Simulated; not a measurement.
## Ba₂N: the change of pressure and energy above given cell with volume ratio

All results are calculated. Plane-wave density functional theory, PAW datasets, Gaussian smearing 0.05 eV: equation of state, the given cell scaled in volume with shape and atoms relaxed at each volume.

The cell before it is scaled or strained (space group R-3m, No. 166):
```
cell vectors (Å)
   2.0122     1.1617     7.5842
  -2.0122     1.1617     7.5842
   0.0000    -2.3235     7.5842
atoms (fractions of the cell vectors)
Ba  0.26780  0.26780  0.26780
Ba  0.73220  0.73220  0.73220
N   0.00000  0.00000  0.00000
```

Settings of every row: paw set soft_2; functional PBE; spin treatment none; moment partition spheres; spin axis none; wave cutoff 420 eV; k mesh 10x10x10; symmetry use detected.

Atom hubbard u: 0 on all atoms.

Limits: no spin-orbit coupling, which can matter with elements this heavy.

| row | volume ratio | V (Å³/atom) | pressure (GPa) | energy above given cell (meV per atom) |
| --- | --- | --- | --- | --- |
| 1 | 0.96 | 34.04 | 0.818 | 3.53 |
| 2 | 0.98 | 34.75 | 0.395 | 0.87 |
| 3 | 1 | 35.459 | 0.004 | 0 |
| 4 | 1.02 | 36.168 | ? | ? |
| 5 | 1.04 | 36.877 | -0.684 | 3.06 |

Question: what pressure and energy above given cell should row 4 give?

Worked fit of pressure. Take u = (V_r/V)^(2/3) − 1 with V_r = 35.105 Å³ an atom, which is twice the finite (Eulerian) strain; such expansions in the strain, on which the Birch-Murnaghan equation of state is built, carry the rest volume and the bulk modulus. The shown rows have u = 0.02075, 0.0068, -0.00667, -0.0323. Least squares give pressure = 0.1951 + 28.931 × u + 52.94 × u² GPa; a straight line predicts inner rows, each left out in turn, worse (root mean square 0.023 against 0.0014 GPa). The rows lie off it by 0.000, 0.001, 0.000, 0.000. The pressure vanishes at u = -0.0068, or V = 35.47 Å³ an atom, and there the bulk modulus with shape and atoms relaxed is B = −V dP/dV = (2/3)(1 + u) dP/du = 18.7 GPa. The withheld row has u = -0.01969, so the fit gives 0.1951 + 28.931 × (-0.01969) + 52.94 × (-0.01969)² = -0.354 GPa.

The calculation gave -0.36 GPa. The fit lies 0.006 GPa (1.7 % of the value, 0.4 % of the column's range) above it; its largest miss of a shown row is 0.001 GPa.

Worked fit of energy above given cell. Take u = (V_r/V)^(2/3) − 1 with V_r = 35.105 Å³ an atom, which is twice the finite (Eulerian) strain; such expansions in the strain, on which the Birch-Murnaghan equation of state is built, carry the rest volume and the bulk modulus. The shown rows have u = 0.02075, 0.0068, -0.00667, -0.0323. Least squares give energy above given cell = 0.218 + 62.87 × u + 4669.2 × u² meV per atom; a straight line predicts inner rows, each left out in turn, worse (root mean square 2.1 against 0.017 meV per atom). The rows lie off it by 0.00, 0.01, -0.01, 0.00. Its lowest point lies at u = -0.0067, or V = 35.46 Å³ an atom, and the curvature there gives the bulk modulus with shape and atoms relaxed, B = (4/9)(1 + u)² E″(u)/V = 18.5 GPa. The withheld row has u = -0.01969, so the fit gives 0.218 + 62.87 × (-0.01969) + 4669.2 × (-0.01969)² = 0.79 meV per atom.

The calculation gave 0.79 meV per atom. The fit meets it to the printed digit.

Wall times with 3 atoms in the input, where recorded: PBE fixed-volume relaxation (4 runs), 12 to 15 s each; PBE single point, 17 s. They ran on 4 threads of Arm Neoverse V2. Launch command: `dft run input.yaml --threads 4 --pin off --max-ram 7168MiB --backend cpu --events-out ev --progress --plain --runs-dir out`. The times give a sense of scale, and aren't a controlled comparison. The hosts were shared, and the program was a development build.
